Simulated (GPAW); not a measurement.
Crystal: CoPd3.

```xyz
4
Lattice="3.8504 0.0000 0.0000 0.0000 3.8504 0.0000 0.0000 0.0000 3.8504" Properties=species:S:1:pos:R:3 pbc="T T T"
Pd    1.9252    1.9252    0.0000
Pd    1.9252    0.0000    1.9252
Pd    0.0000    1.9252    1.9252
Co    0.0000    0.0000    0.0000
```

The cell comes from a database or a generator and needn't be the stable form of this composition.

| Item | Value |
| --- | --- |
| Program | GPAW 26.7.0 |
| Task | relaxation of cell and atoms |
| Functional | PBEsol |
| Dispersion | D3(BJ)+ATM |
| Potentials or basis | PAW data sets generated in the run's folder for this functional |
| Cutoff | 600 eV |
| Basis | pw |
| k mesh | 5 × 5 × 5 |
| Occupations | fermi-dirac, width 0.05 eV |
| Spin | collinear spin, ferromagnetic start |
| Starting moments | [0.0, 0.0, 0.0, 2.0] μB |

At the start: pressure -11.4 GPa; volume 14.27 Å³/atom.

**Question.** How do energy, volume and symmetry change on relaxing?

**Answer.** Over 4 steps the energy falls by 30.9 meV/atom and the volume is 13.44 Å³/atom (-5.8 %); space group Pm-3m (No. 221, to 0.05 Å); moment 2.93 μB per cell.

Step by step:
```tsv
step	energy change (eV)	largest force (eV/Å)	pressure (GPa)	volume (Å³)
1	0.0000	0.0000	-11.45	57.08
2	-0.0401	0.0000	-9.65	56.46
3	-0.1222	0.0000	1.17	53.45
4	-0.1237	0.0000	-0.09	53.75
```

Final structure:
```cif
data_structure
_symmetry_space_group_name_H-M 'P 1'
_symmetry_Int_Tables_number 1
_cell_length_a 3.7740
_cell_length_b 3.7740
_cell_length_c 3.7740
_cell_angle_alpha 90.000
_cell_angle_beta 90.000
_cell_angle_gamma 90.000
_cell_volume 53.75
loop_
_atom_site_label
_atom_site_type_symbol
_atom_site_fract_x
_atom_site_fract_y
_atom_site_fract_z
_atom_site_occupancy
Pd1 Pd 0.50000 0.50000 0.00000 1
Pd2 Pd 0.50000 0.00000 0.50000 1
Pd3 Pd 0.00000 0.50000 0.50000 1
Co1 Co 0.00000 0.00000 0.00000 1
```

Caveat: each step starts from the last one's moments, so a moment once lost doesn't come back; the real-space grid changes only in steps as the cell moves; pairwise dispersion overbinds metals, which lowers pressure and volume.

Cost: the GPAW run behind this (4 atoms in its input) took 4.1 min of wall time on one thread of Arm Neoverse V1. The host was shared, so the time is rough.
